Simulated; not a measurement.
Elastic constants of AlAs at 11 GPa (stress–strain coefficients): input and output

These are results of an electronic-structure code, DFT PBE, scalar-relativistic, plane waves, PAW, not measurements.

Launched with:
```bash
dft run input.yaml --threads 1 --pin off --max-ram 3072MiB --backend cpu --events-out ev --progress --plain --runs-dir out
```

Input (bare energies are in eV):
```yaml
crystal:
  lattice:
    - [3.8736105721, 0.0, 0.0]
    - [-1.9368052861, 3.3546451598, 0.0]
    - [0.0, 0.0, 6.3797982368]
  atoms:
    - { symbol: Al, position: [0.3333333333, 0.6666666667, 0.0011183099] }
    - { symbol: Al, position: [0.6666666667, 0.3333333333, 0.5011183099] }
    - { symbol: As, position: [0.3333333333, 0.6666666667, 0.3748816901] }
    - { symbol: As, position: [0.6666666667, 0.3333333333, 0.8748816901] }
basis:
  ecutwfc: 420
kpoints:
  mp_grid: { grid: [12, 12, 4] }
hamiltonian:
  xc: pbe
scf:
  occupations: { method: fixed }
output:
  forces: true
  stress: true
  eigenvalues: true
  polarization: {}
elastic:
  mode: relaxed_ion
  stencil: two_point
```

From the output:
```
--- Elastic constants: 3 strain directions × 2 members + reference (group order 12) ---
  dense FFT box of the reference and of every strained cell: 27×27×45
  strains applied: 11, 33, 23; error gains: componentwise 1.00 (the most a stress slope's error grows in a printed constant), spectral 1.41 (1 for all six strains in a standard setting)
  C = ∂σ_k/∂η_j (tension-positive GPa; Voigt order 11 22 33 23 13 12):
       164.214     92.130     72.925      0.000      0.000      0.000
        92.130    164.214     72.925     -0.000     -0.000      0.000
        72.922     72.922    192.178     -0.000     -0.000     -0.000
        -0.000      0.000      0.000     28.218     -0.000     -0.000
         0.000     -0.000     -0.000     -0.000     28.218     -0.000
        -0.000      0.000      0.000      0.000      0.000     36.042
  reference stress σ⁰ (GPa):    -10.986    -10.986    -10.987      0.000     -0.000     -0.000
  C* (energy form; C + prestress term) asymmetry max|C*_kj − C*_jk| = 4.206e-3 GPa — a small one proves nothing (zero by symmetry where the batch's group is 432, −43m or m−3m); a large one is finite-difference/SCF noise where every solve ...
  moduli (Voigt/Reuss/Hill, GPa): K = 110.73/110.68/110.70   G = 37.34/34.83/36.08   E = 97.64   ν = 0.353
  mechanically stable: yes (min eigenvalue of sym C = 28.22 GPa)
  e, the proper piezoelectric tensor (elastic.mode: relaxed_ion; C/m²; rows x y z; Voigt order 11 22 33 23 13 12):
       0.00000    0.00000    0.00000   -0.00000   -0.13444    0.00000
      -0.00000    0.00000    0.00000   -0.13444    0.00000    0.00000
      -0.16797   -0.16797    0.29629    0.00000    0.00000    0.00000
  ±, each entry's uncertainty from the finite density of the strings (C/m²), an estimate: the size of the correction for it that the entry includes:
       0.00000    0.00000    0.00000    0.00000    0.00196    0.00000
       0.00000    0.00000    0.00000    0.00196    0.00000    0.00000
       0.00527    0.00527    0.00241    0.00000    0.00000    0.00000
  the group's symmetry takes up to 3.2e-8 C/m² out of the measured responses: error of the strings' finite density and of the mesh across them, as far as it breaks the symmetry (raise kpoints.mp_grid and any string_points); the largest step ...
  strain η (Voigt 11):  stress-route row diagonal C_11 = 164.21 GPa, energy-path curvature d²(F+E_count+ΔE)/dδ²/Ω₀ = 164.22 GPa
         δ    σ_11 (GPa) F (eV) n_scf n_hpsi n_pw
    -2.000e-3     -11.3152      -10788.8580962       9   45980   1653   relax 5 steps, max|allowed force component| 2.76e-5 eV/Å
     2.000e-3     -10.6584      -10788.8808381       9   46037   1665   relax 5 steps, max|allowed force component| 1.57e-5 eV/Å
  strain η (Voigt 33):  stress-route row diagonal C_33 = 192.18 GPa, energy-path curvature d²(F+E_count+ΔE)/dδ²/Ω₀ = 192.23 GPa
         δ    σ_33 (GPa) F (eV) n_scf n_hpsi n_pw
    -2.000e-3     -11.3721      -10788.8580646       9   20342   1641   relax 3 steps, max|allowed force component| 3.25e-5 eV/Å
     2.000e-3     -10.6034      -10788.8808082       9   20346   1665   relax 3 steps, max|allowed force component| 3.06e-5 eV/Å
  strain η (Voigt 23):  stress-route row diagonal C_44 = 28.22 GPa, energy-path curvature d²(F+E_count+ΔE)/dδ²/Ω₀ = 33.71 GPa
         δ    σ_23 (GPa) F (eV) n_scf n_hpsi n_pw
    -2.000e-3      -0.0564      -10788.8696028      10   62785   1655   relax 3 steps, max|allowed force component| 9.96e-6 eV/Å
     2.000e-3       0.0564      -10788.8696028      10   62771   1655   relax 3 steps, max|allowed force component| 9.96e-6 eV/Å
--- Formal polarisation (Berry phase): one branch of a lattice of values; only differences between neighbouring runs are physical ---
  axis mesh electronic ionic p = total spread (rad) least overlap resolved gap  δp at fixed H ≤   (phases in cycles; p mod 1; gap in eV; gap and δp judge the states as solved, not the mesh's step, its ...
  b1    12×12×4        -0.00000000    18.00000000    18.00000000      0.000000         0.9198        2.1205           4.4e-6
  b2    12×12×4        -0.00000000    18.00000000    18.00000000      0.000000         0.9198        2.1205           4.4e-6
  b3    12×12×4        -0.50860729    20.25316056    19.74455327      0.112068         0.8485        2.1205           2.9e-6
  quantum along a1:   0.04672469 e/Å² =    74.861213 µC/cm²
  quantum along a2:   0.04672469 e/Å² =    74.861213 µC/cm²
  quantum along a3:   0.07695511 e/Å² =   123.295676 µC/cm²
  P = (  0.42052225,   0.72836590,   1.51944423) e/Å² = (  673.750918,  1166.970821,  2434.418049) µC/cm²  (mod the quanta)
```

It took 12 min on 1 thread of Arm Neoverse V1, on a shared host, peak memory 0.66 GiB.

Other phases may be more stable at this pressure.

This wurtzite form isn't the usual stable structure of the compound at low pressure.